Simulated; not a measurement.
A crystal relaxed with r2SCAN has space group Fd-3m:1 (No. 227) and a = 8.925 Å.

```tsv
atom	site	x	y	z
Xx	8b	0.2500	0.7500	0.2500
In	16c	0.8750	0.8750	0.1250
O	32e	0.3810	0.8810	0.3810
```

The r2SCAN gap is indirect, 1.92 eV (L to Γ), below the direct gap of 1.94 eV at Γ. Least and direct gap differ so little that the kind isn't settled. HSE06 gives an indirect gap of 2.95 eV, from L to Γ; the least direct gap is 2.97 eV at Γ. Least and direct gap differ so little that the kind isn't settled. With PBE the valence top lies at L and the conduction bottom at Γ, 1.38 eV higher; the smallest vertical gap, at Γ, is 1.39 eV. Least and direct gap differ so little that the kind isn't settled. Meshes: r2SCAN 6×6×6, HSE06 4×4×4, PBE 6×6×6. r2SCAN's ε∞ is 4.2 in all directions.

Q: Which element is Xx?
A. Zn
B. Cd
C. Mg
D. Hg

A: A. Xx is Zn: ZnIn2O4 (Fd-3m) from a database structure. Zn has 4 O at 2.02 Å; In has 6 O at 2.18 Å; O has 1 Zn at 2.02 Å and 3 In at 2.18 Å.

Calculated for a static, non-magnetic cell.

The runs are scalar-relativistic, without spin-orbit coupling.

The meshes of the hybrids are coarse, so their gaps aren't converged to the digits shown.

For a response run the program warns that the ground state's bands aren't all converged, so ε∞ carries an extra error.

Cost: 7 timed runs behind this (inputs of 14 atoms) needed 4.7 s to 1.8 min of wall time each (median 17 s), on one NVIDIA H100 GPU, with 2 threads of AMD EPYC 7R13 (Zen 3). Among them: PBE band structure, 4.7 s; PBE relaxation, 11 s; r2SCAN relaxation, 17 s; HSE06 single point, 1.8 min. Each time covers all that its run computed. The hosts were shared, so the times are rough. The program was a development build.
